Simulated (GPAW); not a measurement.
Runs of GPAW 26.7.0 on Ni. It takes space group P6_3/mmc (No. 194, hexagonal). The conventional cell has a = 2.448 Å, b = 2.448 Å, c = 4.073 Å, α = 90.00°, β = 90.00°, γ = 120.00°. Around Ni (site symmetry -6m2) lie 12 Ni at 2.45 to 2.48 Å. This isn't the form of Ni at room conditions, which is fcc.

```csv
task,level,potentials or basis,cell,k mesh,smearing,optimizer,fmax,max steps,band path,band points,mesh quality,gap on the mesh (eV),pressure (GPa),moment (μB)
relaxation of cell and atoms,PW91,"PAW data sets generated in the run's folder for this functional, pw",relaxed,8 × 8 × 4,fermi-dirac 0.05 eV,FIRE,0.02 eV/Å,100,-,-,coarse,none,0.3,1.24
band structure,mBEEF,"GPAW PAW data sets (gpaw-data 1.2.1), pw",as given,8 × 8 × 4,fermi-dirac 0.05 eV,-,-,-,"GMKGALHA,LM,KH",100,coarse,-,2.5,(a)
band structure,vdW-DF,"GPAW PAW data sets (gpaw-data 1.2.1), pw",as given,8 × 8 × 4,fermi-dirac 0.05 eV,-,-,-,"GMKGALHA,LM,KH",100,coarse,-,-,1.20
single point,LDA,"the program's PAW data sets (release 1.2.1) made for this functional, pw",as given,12 × 12 × 7,gaussian 0.1 eV,-,-,-,-,-,not flagged,none,-8.9,(b)
```

Alike in all rows: spin collinear, ferromagnetic start; cutoff (eV) 600.

Estimate the missing entries.

(a) 1.56; (b) 1.26.

Caveats: some runs use coarse meshes; the stock nickel data set gives pressures a few GPa off other programs; the PAW data sets were made with another functional, which shifts forces and pressure a little (some runs); each step starts from the last one's moments, so a moment once lost doesn't come back (some runs); the real-space grid changes only in steps as the cell moves (some runs).

A gap of «none» marks a metal or a gap under the smearing width.

Runs at the PBE level aren't shown here.

Wall-clock times with 2 atoms in the input: vdW-DF band structure, 72 s; LDA single point, 94 s; mBEEF band structure, 3.8 min; PW91 cell relaxation, 9.4 min. They ran on one thread of Arm Neoverse V1 or Intel Xeon Platinum 8259CL (Skylake/Cascade Lake). This isn't a like-for-like benchmark. The hosts were shared, so the times are rough.
